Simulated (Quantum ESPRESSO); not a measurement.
Write the native input for Quantum ESPRESSO 7.5 that does the following.

| Quantity | Value |
| --- | --- |
| Task | single point |
| Functional | PBE |
| Potentials or basis | SSSP 1.3 efficiency PBE |
| Cutoff | 816 eV |
| Density cutoff | 6531 eV |
| k mesh | 6 × 6 × 6 |
| Occupations | fermi-dirac, width 0.05 eV |
| Spin | no spin polarisation |
| Mixing beta | 0.5 |
| Most SCF iterations | 120 |
| SCF threshold | 1e-09 Ry |

KIO3:

```xyz
5
Lattice="3.1698 1.8301 2.6414 -3.1698 1.8301 2.6414 0.0000 -3.6602 2.6414" Properties=species:S:1:pos:R:3 pbc="T T T"
I     0.0160    0.0176    3.9563
K     0.0159   -0.0200    0.0882
O    -1.4127   -0.8391    3.1465
O     0.0407    1.6042    3.1369
O     1.3860   -0.7490    3.1742
```

The cell isn't the ideal one: atoms moved at random, drawn with an rms of 0.05 Å.

These files were run (other wordings do the same):

pw.in

```
&CONTROL
  calculation = 'scf'
  prefix = 'pwscf'
  outdir = './tmp'
  pseudo_dir = './pseudo'
  tprnfor = .true.
  tstress = .true.
  disk_io = 'nowf'
/
&SYSTEM
  ibrav = 0
  nat = 5
  ntyp = 3
  ecutwfc = 60
  ecutrho = 480
  nbnd = 25
  occupations = 'smearing'
  smearing = 'fd'
  degauss = 0.00367493
/
&ELECTRONS
  conv_thr = 1d-09
  electron_maxstep = 120
  mixing_beta = 0.5
/
ATOMIC_SPECIES
I    126.9045 I.pbe-n-kjpaw_psl.0.2.UPF
K     39.0983 K.pbe-spn-kjpaw_psl.1.0.0.UPF
O     15.9990 O.pbe-n-kjpaw_psl.0.1.UPF
CELL_PARAMETERS angstrom
   3.1698000000    1.8300848833    2.6414000000
  -3.1698000000    1.8300848833    2.6414000000
   0.0000000000   -3.6601697666    2.6414000000
ATOMIC_POSITIONS crystal
I      0.5034050000    0.4983530000    0.4960610000
K      0.0118300000    0.0068040000    0.0147730000
O      0.0978160000    0.5435000000    0.5499200000
O      0.5483780000    0.5355480000    0.1036650000
O      0.5509880000    0.1137350000    0.5369920000
K_POINTS automatic
6 6 6 0 0 0
```

Potentials or basis: SSSP 1.3 efficiency PBE.

Launch:

```bash
$ OMP_NUM_THREADS=1 pw.x -in pw.in > pw.out
```

Results of the run:

The pressure is 11.2 GPa and the largest force is 5.664 eV/Å. The band gap on the k mesh is 2.75 eV, direct.

Caveat: spin-orbit coupling is left out, which moves the levels of the heavy elements.

Wall time 4.6 min on 1 thread of Arm Neoverse V1, with other jobs on the host, peak memory 0.62 GiB.
